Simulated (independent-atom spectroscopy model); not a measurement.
# Characterising KMnAs on paper

Aim: from the formula and density of KMnAs, work out its electron mean free paths, its photoelectron survey, its core-loss edges and its X-ray refractive index.

Program: independent-atom spectroscopy model, version 2. Model: independent atoms, textbook formulas over atomic cross sections; no chemical shifts or fine structure; level and line energies, yields and scattering factors come from tables. All values are calculated, but those marked as tabulated.

### Step 1. Composition and density

| Item | Value |
| --- | --- |
| formula | KMnAs |
| density | 3.681 g/cm³ (from a DFT-relaxed cell) |
| molar mass | 168.96 g/mol |
| atoms per volume | 39.4 per nm³ |

| element | atoms (%) | mass (%) |
| --- | --- | --- |
| K | 33.3 | 23.1 |
| Mn | 33.3 | 32.5 |
| As | 33.3 | 44.3 |

### Step 2. Electron mean free paths

Model: electron mean free paths: inelastic by TPP-2M with the stated gap parameter, elastic and transport from Dirac partial-wave cross sections of free atoms, attenuation length as the inelastic path times 1 - 0.738 albedo.

Settings:

```json
{
  "elements": ["K", "Mn", "As"],
  "counts": [1, 1, 1],
  "density": 3.681,
  "electron_energy": [100.0, 300.0, 500.0, 700.0, 1630.0, 7420.0, 8000.0, 10000.0],
  "valence_electrons": 13,
  "tpp_gap_parameter": 0.0
}
```

Units: density in g/cm³, electron_energy in eV, tpp_gap_parameter in eV.

Values from the result record (blanks as "-"):

```text
{
  "status": "converged",
  "inelastic [nm]": [0.5321, 0.97225, 1.3836, 1.7712, 3.4092, 11.908, 12.693, 15.351],
  "elastic [nm]": [0.43395, 0.70691, 0.92634, 1.117, 1.8431, 5.177, 5.4722, 6.4494],
  "transport [nm]": [1.0662, 2.2049, 3.765, 5.6239, 17.417, 175.93, 198.54, 284.13],
  "albedo": [0.33293, 0.30601, 0.26874, 0.23951, 0.16369, 0.063395, 0.06009, 0.051257],
  "attenuation_length [nm]": [0.40137, 0.75268, 1.1092, 1.4581, 2.9973, 11.351, 12.13, 14.77],
  "plasmon_energy [eV]": 15.327
}
```

| energy (eV) | inelastic (nm) | elastic (nm) | transport (nm) | 3 × attenuation length (nm) |
| --- | --- | --- | --- | --- |
| 100.0 | 0.532 | 0.434 | 1.07 | 1.20 |
| 300.0 | 0.972 | 0.707 | 2.20 | 2.26 |
| 500.0 | 1.38 | 0.926 | 3.77 | 3.33 |
| 700.0 | 1.77 | 1.12 | 5.62 | 4.37 |
| 1630 | 3.41 | 1.84 | 17.4 | 8.99 |
| 7420 | 11.9 | 5.18 | 176 | 34.1 |
| 8000 | 12.7 | 5.47 | 199 | 36.4 |
| 10000 | 15.4 | 6.45 | 284 | 44.3 |

### Step 3. Core-level photoelectron peaks

Model: photoelectron survey: area = atoms x Dirac-Hartree-Slater cross section x dipole angular factor (unpolarised) x TPP-2M path with the stated gap; tabulated elemental binding energies, no chemical shifts, flat transmission; full shells over 14 eV, above 150 eV kinetic energy and 1 percent.

Settings:

```json
{
  "elements": ["K", "Mn", "As"],
  "counts": [1, 1, 1],
  "density": 3.681,
  "photon_energy": 5414.7,
  "source_analyser_angle": 45,
  "valence_electrons": 13,
  "tpp_gap_parameter": 0.0
}
```

Units: density in g/cm³, photon_energy in eV, source_analyser_angle in degrees, tpp_gap_parameter in eV.

Values from the result record (blanks as "-"):

```text
{
  "status": "converged",
  "peak_element": ["K", "As", "Mn", "Mn", "As", "As", "As", "K", "K", "K", "Mn", "Mn", "Mn", "As", "As", "As", "K"],
  "peak_orbital": ["3s", "3d", "3p", "3s", "3p3/2", "3p1/2", "3s", "2p3/2", "2p1/2", "2s", "2p3/2", "2p1/2", "2s", "2p3/2", "2p1/2", "2s", "1s"],
  "peak_binding [eV]": [34.8, 41.7, 47.2, 82.3, 141.2, 146.2, 204.7, 294.6, 297.3, 378.6, 638.7, 649.9, 769.1, 1323.6, 1359.1, 1527.0, 3608.4],
  "peak_area [% of strongest]": [1.9328, 2.4819, 5.1677, 5.544, 13.194, 7.1876, 13.104, 6.0882, 3.1793, 15.156, 24.617, 13.07, 34.709, 82.481, 44.564, 65.259, 100.0]
}
```

With kinetic energies (work function left out):

| peak | binding (eV) | kinetic (eV) | area (%) |
| --- | --- | --- | --- |
| K 3s | 34.8 | 5379.9 | 1.93 |
| As 3d | 41.7 | 5373.0 | 2.48 |
| Mn 3p | 47.2 | 5367.5 | 5.17 |
| Mn 3s | 82.3 | 5332.4 | 5.54 |
| As 3p3/2 | 141.2 | 5273.5 | 13.2 |
| As 3p1/2 | 146.2 | 5268.5 | 7.19 |
| As 3s | 204.7 | 5210.0 | 13.1 |
| K 2p3/2 | 294.6 | 5120.1 | 6.09 |
| K 2p1/2 | 297.3 | 5117.4 | 3.18 |
| K 2s | 378.6 | 5036.1 | 15.2 |
| Mn 2p3/2 | 638.7 | 4776.0 | 24.6 |
| Mn 2p1/2 | 649.9 | 4764.8 | 13.1 |
| Mn 2s | 769.1 | 4645.6 | 34.7 |
| As 2p3/2 | 1323.6 | 4091.1 | 82.5 |
| As 2p1/2 | 1359.1 | 4055.6 | 44.6 |
| As 2s | 1527.0 | 3887.7 | 65.3 |
| K 1s | 3608.4 | 1806.3 | 100 |

Spectrum (XPS), without widths or background.

```
    K 3s 34.80      1.93 #
   As 3d 41.70      2.48 #
   Mn 3p 47.20      5.17 ##
   Mn 3s 82.30      5.54 ##
As 3p3/2 141.2      13.2 ####
As 3p1/2 146.2      7.19 ##
   As 3s 204.7      13.1 ####
 K 2p3/2 294.6      6.09 ##
 K 2p1/2 297.3      3.18 #
    K 2s 378.6      15.2 #####
Mn 2p3/2 638.7      24.6 ########
Mn 2p1/2 649.9      13.1 ####
   Mn 2s 769.1      34.7 ###########
 As 2p3/2 1324      82.5 ##########################
 As 2p1/2 1359      44.6 ##############
    As 2s 1527      65.3 #####################
     K 1s 3608       100 ################################
```
(% of the strongest)

### Step 4. Core-loss edges

Model: core-loss signal of a thin specimen = atoms x partial cross section (first Born, Dirac-Hartree-Slater continuum), each subshell from its own tabulated edge; single scattering, no white lines; K, p, d and f edges from 35 to 3200 eV, the lower partner alone where a pair is split widely.

Settings:

```json
{
  "elements": ["K", "Mn", "As"],
  "counts": [1, 1, 1],
  "density": 3.681,
  "beam_energy": 80,
  "collection_angle": 20,
  "window": 100
}
```

Units: density in g/cm³, beam_energy in keV, collection_angle in mrad, window in eV.

Values from the result record (blanks as "-"):

```text
{
  "status": "converged",
  "edge_element": ["As", "Mn", "As", "K", "Mn", "As"],
  "edge_name": ["M45", "M23", "M23", "L23", "L23", "L3"],
  "edge_energy [eV]": [41.7, 47.2, 141.2, 294.6, 638.7, 1323.6],
  "edge_cross_section [b]": [322400.0, 76449.0, 17295.0, 31112.0, 4788.2, 475.14],
  "edge_signal [% of strongest]": [100.0, 23.713, 5.3645, 9.6502, 1.4852, 0.14738]
}
```

Spectrum (EELS); heights are relative areas.

```
As M45 41.70       100 ################################
Mn M23 47.20      23.7 ##########################
As M23 141.2      5.36 ###################
 K L23 294.6      9.65 ######################
Mn L23 638.7      1.49 #############
  As L3 1324     0.147 ###
```
(bars on a logarithmic scale, % of the strongest)

### Step 5. δ and β against photon energy

Model: refractive index n = 1 - delta + i beta from Henke atomic scattering factors, independent atoms (rough under about 100 eV); 1/e length of the intensity, critical angle sqrt(2 delta) where beta is under 0.3 delta.

Settings:

```json
{
  "elements": ["K", "Mn", "As"],
  "counts": [1, 1, 1],
  "density": 3.681,
  "photon_energy": [80.5, 180.0, 676.8, 1253.6, 1990.0, 2293.2, 5414.7, 12398.4, 17479.3]
}
```

Units: density in g/cm³, photon_energy in eV.

Values from the result record (blanks as "-"):

```text
{
  "status": "converged",
  "delta": [0.02834, 0.0084456, 0.0010439, 0.00034801, 0.00016884, 0.00012888, 2.3218e-05, 4.4299e-06, 2.2983e-06],
  "beta": [0.017466, 0.0060823, 0.00056053, 7.5227e-05, 3.6143e-05, 2.1789e-05, 1.5291e-06, 3.2457e-07, 9.1191e-08],
  "attenuation_length [um]": [0.070174, 0.090119, 0.26008, 1.0462, 1.3718, 1.9746, 11.916, 24.518, 61.899],
  "critical_angle [deg]": ["-", "-", "-", 1.5116, 1.0529, 0.91988, 0.39044, 0.17054, 0.12284],
  "electron_density [1/A^3]": 1.0102
}
```

The same by photon energy:

| energy (eV) | λ (nm) | δ | β | β/δ | 1/e length (μm) |
| --- | --- | --- | --- | --- | --- |
| 80.500 | 15.40 | 0.0283 | 0.0175 | 0.62 | 0.0702 |
| 180.00 | 6.888 | 0.00845 | 0.00608 | 0.72 | 0.0901 |
| 676.80 | 1.832 | 0.00104 | 5.61e-04 | 0.54 | 0.260 |
| 1253.6 | 0.9890 | 3.48e-04 | 7.52e-05 | 0.22 | 1.05 |
| 1990.0 | 0.6230 | 1.69e-04 | 3.61e-05 | 0.21 | 1.37 |
| 2293.2 | 0.5407 | 1.29e-04 | 2.18e-05 | 0.17 | 1.97 |
| 5414.7 | 0.2290 | 2.32e-05 | 1.53e-06 | 0.066 | 11.9 |
| 12398 | 0.1000 | 4.43e-06 | 3.25e-07 | 0.073 | 24.5 |
| 17479 | 0.07093 | 2.30e-06 | 9.12e-08 | 0.040 | 61.9 |

### Step 6. Results

| quantity | value |
| --- | --- |
| inelastic path at 700.0 eV | 1.77 nm |
| attenuation length there | 1.46 nm |
| free-electron plasmon energy | 15.3 eV |
| strongest photoelectron peak | K 1s, 3608 eV |
| strongest loss edge | As M45, 41.70 eV |
| δ, β at 17479 eV | 2.30e-06, 9.12e-08 |
| 1/e length at 17479 eV | 61.9 μm |
| critical angle there | 0.123° |

What this shows: At 700.0 eV, 95 % of a signal at normal exit comes from the top 4.4 nm (three attenuation lengths). Above that the inelastic path grows about as energy to the power 0.81. With the gap parameter at zero the paths are too short if the compound is an insulator. In the survey the strongest is K 1s at 3608 eV; As gives 52 % of the summed signal with 33 % of the atoms. As 2p3/2 follows closely at 82 %. At this photon energy non-dipole terms, left out here, change the areas. In the loss spectrum the strongest is As M45 at 41.70 eV; As gives 75 % of the summed signal with 33 % of the atoms. As M45 and Mn M23 lie only 5.5 eV apart and may overlap. From 80.50 to 17479 eV the 1/e length grows by a factor of 880. These are estimates from free-atom data; close to edges a real sample differs.
